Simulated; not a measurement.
## NbRh3: settings compared

The input file (plane waves):

```yaml
crystal:
  lattice:
    - [3.81606903, 0.0, 0.0]
    - [0.0, 3.81606903, 0.0]
    - [0.0, 0.0, 3.81606903]
  atoms:
    - { symbol: Rh, position: [0.0, 0.5, 0.5] }
    - { symbol: Rh, position: [0.5, 0.0, 0.5] }
    - { symbol: Rh, position: [0.5, 0.5, 0.0] }
    - { symbol: Nb, position: [0.0, 0.0, 0.0] }
  symmetry: { tolerance: 0.0003 }
kpoints:
  mp_grid: { grid: [5, 5, 5], shift: [0, 0, 0] }
magnetization:
  spin_polarized: false
scf:
  occupations: { method: fermi_dirac, width: 0.0995 }
hamiltonian:
  pseudopotentials: { kind: paw }
  xc: r2scan
basis:
  ecutwfc: 500
output:
  forces: true
  stress: true
  eigenvalues: true
  write_density: true
  write_potential: true
  elf: true
  volumetric_format: npy
relax:
  max_steps: 40
  cell: {}
```

The command:

```bash
dft run input.yaml --threads 1 --pin off --max-ram 2560MiB --backend cpu --events-out ev --progress --plain --runs-dir out
```

Origin of the cell: a database entry, scaled a little.

Output of this run (shortened):

```
SCF iter   1: F=—  HF=-23811.711867 eV  Δρ=2.02e-2  dr2=4.46e-1  dr2_τ=7.64e-2
SCF iter   2: F=—  HF=-23811.673793 eV  Δρ=7.90e-3  dr2=1.42e-2  dr2_τ=2.12e-2  defer=2
SCF iter   3: F=—  HF=-23811.678622 eV  Δρ=3.96e-3  dr2=4.90e-3  dr2_τ=2.33e-4  defer=2
SCF iter   4: F=—  HF=-23811.678929 eV  Δρ=1.70e-3  dr2=9.00e-4  dr2_τ=7.87e-5  defer=2
SCF iter   5: F=—  HF=-23811.678999 eV  Δρ=3.56e-4  dr2=7.22e-5  dr2_τ=2.83e-6  defer=2
SCF iter   6: F=—  HF=-23811.679002 eV  Δρ=5.93e-5  dr2=1.37e-6  dr2_τ=1.96e-7  defer=2
SCF iter   7: F=-23811.679002 eV  HF=-23811.679002 eV  Δρ=7.59e-6  dr2=2.75e-8  dr2_τ=2.40e-9
relax step   1: F+E_penalty+E_count = -23811.679002 eV  Δ(F+E_penalty+E_count) = +0.000e0 eV  max|allowed force component| = 0.0 eV/Å  Δτ_max = 0.0000 Å  P = +11.996 GPa  Ω = 55.571 Å³  (7 SC […]
relax step   2: F+E_penalty+E_count = -23811.659840 eV  Δ(F+E_penalty+E_count) = +1.916e-2 eV  max|allowed force component| = 0.0 eV/Å  Δτ_max = 0.0000 Å  P = -11.204 GPa  Ω = 60.557 Å³  ener […]
relax step   3: F+E_penalty+E_count = -23811.759688 eV  Δ(F+E_penalty+E_count) = -8.069e-2 eV  max|allowed force component| = 0.0 eV/Å  Δτ_max = 0.0000 Å  P = -0.649 GPa  Ω = 57.980 Å³  energ […]
relax step   4: F+E_penalty+E_count = -23811.760011 eV  Δ(F+E_penalty+E_count) = -3.228e-4 eV  max|allowed force component| = 0.0 eV/Å  Δτ_max = 0.0000 Å  P = -0.048 GPa  Ω = 57.851 Å³  energ […]
relax step   5: F+E_penalty+E_count = -23811.760881 eV  Δ(F+E_penalty+E_count) = -8.698e-4 eV  max|allowed force component| = 0.0 eV/Å  Δτ_max = 0.0000 Å  P = -0.032 GPa  Ω = 57.851 Å³  stress off target by 3.16e-2 GPa […]
SCF 5 converged in 8 iterations: F = -23811.760881 eV  dr2 = 5.41e-12
basis re-selected at this cell: Δ(F+E_penalty+E_count) = -8.698e-4 eV, ΔP = +0.016 GPa vs the last step (what re-selecting the basis moved, of the pressure what is left beyond the Pulay corre […]
SCF converged after 8 iterations
Free energy (F): -23811.760881 eV
Harris-Foulkes:  -23811.760881 eV  (|F-HF|=7.28e-12)
Internal energy: -23811.674630 eV  (E = F + TS)
E sigma→0 (E₀):  -23811.717755 eV
Entropy (-TS):   -0.086251 eV (-21.563 meV/atom)
Fermi energy:    21.608701 eV
--- Per-component energies (eV) ---
  E_band       = -378.114538
  E_kinetic    = 2115.249823
  E_local      = -5545.622448  (includes V_loc(G=0)·N_el)
  E_nonlocal   = 1181.947354
  E_hartree    = 1952.659996
  E_xc         = -822.200980
  E_vxc        = -1182.712411  (∫ρ·V_xc dr)
  E_paw        = -13902.048360  (= ΣΔE_a)
  E_vpaw       = -931.444049  (= ΣTr[D̂ρ^β])
  E_aug_tail   = 0.002030  (compensation charges beyond the density's cutoff)
  E_vtau       = 79.145029  (kinetic-family band-sum trace: ∫τ·v_τ [+ j·A + Jᵃ·Aᵃ] dr)
  E_ewald      = -8790.359736
  E_core_change = -1.302309  (= ΣΔE_core)
  E_smearing   = -0.086251  (= −TS)
  Σ components = -23811.760881   (vs F -23811.760881, Δ=0.00e0)
--- Forces (eV/Å), atoms counted from 1 ---
  atom   1  Rh     0.000000     0.000000     0.000000
  atom   2  Rh     0.000000    -0.000000    -0.000000
  atom   3  Rh    -0.000000    -0.000000     0.000000
  atom   4  Nb     0.000000    -0.000000    -0.000000
  max |Σ_I F_I| component: 0.0 eV/Å
--- Stress (GPa, compression-positive) ---
       -0.031633       0.000000       0.000000
        0.000000      -0.031633      -0.000000
        0.000000      -0.000000      -0.031633
  P = ⅓ Tr σ = -0.0316 GPa (-0.316 kbar)
--- Relaxed structure (4 steps of the walk, 3 accepted, 1 SCFs on fresh bases) ---
  F+E_penalty+E_count = -23811.760881 eV   max|allowed force component| = 0.0 eV/Å   (the final SCF, on the basis selected at the relaxed cell)
  cell:  # Å, volume = 57.8511 Å³
    - [3.867560, 0.0, 0.0]
    - [0.0, 3.867560, 0.0]
    - [0.0, 0.0, 3.867560]
  atoms:
    - { symbol: Rh, position: [0.0, 0.5, 0.5] }
    - { symbol: Rh, position: [0.5, 0.0, 0.5] }
    - { symbol: Rh, position: [0.5, 0.5, 0.0] }
    - { symbol: Nb, position: [0.0, 0.0, 0.0] }
```

The same input was run again with these changes:

1. `hamiltonian.pseudopotentials` { kind: paw } → { kind: nc }
2. `hamiltonian.xc` r2scan → rpbe; `kpoints.mp_grid.shift` [0, 0, 0] → [0.5, 0.5, 0.5]
3. `scf.occupations.method` fermi_dirac → methfessel_paxton; `scf.occupations.width` 0.0995 → 0.01; `kpoints.mp_grid.grid` [5, 5, 5] → [6, 6, 6]; `scf.n_extra_bands` default → 4

| run | end | SCF iterations | volume (Å³/atom) | max force component (eV/Å) | moment (μB) | ΔE(σ→0) (meV/atom) |
| --- | --- | --- | --- | --- | --- | --- |
| base | converged | 41 | 14.46 | 0.000 | – | 0 |
| 1 | converged | 139 | 14.40 | 0.000 | – | – |
| 2 | converged | 38 | 15.00 | 0.000 | – | – |
| 3 | converged | 45 | 14.45 | 0.000 | – | -3.89 |

Energies are compared only where functional, datasets, charge and starting cell are the same.

Caveats of the base run: no moments, though an odd count or open d shells may carry them; the k mesh is coarse if the cell is a metal; the relaxation held the start's symmetry, so the end may be a saddle point.

Run 1: the cutoff lies below the datasets' advice.
Run 2: forces of this functional can be a tenth off on datasets made under PBE.

The base run took 35 s on 1 thread of Arm Neoverse N1 (shared host), peak memory 0.44 GiB, from the program's own first density.
